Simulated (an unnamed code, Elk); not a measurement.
## Code against code: CdTe (F-43m)

```
CELL_PARAMETERS angstrom
0.00000 3.20500 3.20500
3.20500 0.00000 3.20500
3.20500 3.20500 0.00000
ATOMIC_POSITIONS crystal
Cd 0.00000 0.00000 0.00000
Te 0.75000 0.75000 0.75000
```

Cell and positions are as listed in the database, not relaxed. Both programs use LDA, scalar-relativistic bands, a 6×6×6 mesh for the density and a 12×12×12 mesh for the levels. Elk 11.2.3 with local patches: APW+lo, RKmax 7.5, extra and conduction local orbitals on the fine mesh. The unnamed code: LAPW with a basis error target of 1 meV/atom.

Elk gives a gap of 0.602 eV and a least direct gap of 0.602 eV on the mesh. What does the unnamed code give?

0.607 and 0.607 eV: differences of 5 and 5 meV.

How do the interband spectra along x compare, as means of ε₂ over windows of 3 eV (independent particles; Gaussian lines of σ = 0.15 eV in the unnamed code, Lorentzian lines of half width 0.14 eV in Elk)?

```
window (eV)   Elk  unnamed  unnamed/Elk
     3 to 6  9.54   10.03        1.05
     6 to 9  3.35    3.28        0.98
    9 to 12  1.04    0.99        0.95
   12 to 15  0.66    0.65        0.98
   15 to 18  0.42    0.41        0.97
```

Lorentzian tails move some weight between windows, most of all next to a gap or a strong peak.

How do the band masses at Γ compare (mₑ, negative for holes; Cartesian directions; Elk from fits to levels on short lines; the unnamed code from band slopes)?

```
   side  direction  branch from the edge      Elk  unnamed
valence        111                     3  -0.0455  -0.0452
```

Further branches (11) aren't compared: Elk's levels there step or bend so that two fits differ by over 2.5 %, or its lines don't pass them; those are likely the poorer matches.

Limits of these numbers: no spin-orbit coupling on heavy atoms; semilocal gaps are low, and what follows the gap (onsets, screening, light masses) shifts with it; filled d bands lie too high at this level, so their transitions start too early; the listed cell is idealised, measured hot or off later refinements; without spin-orbit coupling, bands that meet at the valence top are not the light and heavy holes of experiment.

Cost (inputs of 2 atoms), wall time on one thread of Intel Xeon 6975P-C (Granite Rapids): LDA band structure in the unnamed code, 34 s. The hosts were shared with other jobs. The unnamed code was a development build.
